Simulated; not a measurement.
AlNi3:

```
CELL_PARAMETERS angstrom
3.52305 0.00000 0.00000
0.00000 3.52305 0.00000
0.00000 0.00000 3.52305
ATOMIC_POSITIONS crystal
Ni 0.50000 0.50000 0.00000
Ni 0.50000 0.00000 0.50000
Ni 0.00000 0.50000 0.50000
Al 0.00000 0.00000 0.00000
```

The cell is a database's computed one.

Base run:

- Program: an electronic-structure code
- Functional: r2SCAN
- Potentials or basis: all-electron LAPW, scalar-relativistic
- Cutoff: 286 eV
- Density cutoff: 1145 eV
- Basis error allowed: 0.002 eV/atom
- k mesh: 8 × 8 × 8
- Occupations: fermi-dirac, width 0.05 eV
- Spin: collinear spin, ferromagnetic start
- Starting moments: [1.0, 1.0, 1.0, 0.0] μB

Its results: pressure 0.6 GPa; net moment 0.88 μB per cell; site moments Ni +0.34; Al -0.05 μB.

Question: The run is repeated on the same cell with these changes: functional from r2SCAN to PBE. What comes out?

Answer: Pressure 7.3 GPa; net moment 0.71 μB per cell; site moments Ni +0.26; Al -0.02 μB.

Not every run made on this cell is shown here.

Wall time of the runs with 4 atoms in the input: PBE band structure, 31 s; r2SCAN band structure, 47 s. They ran on 4 threads of Arm Neoverse N1. The times give a sense of scale, and aren't a controlled comparison. The hosts were shared, so the times are rough. The program was a development build.
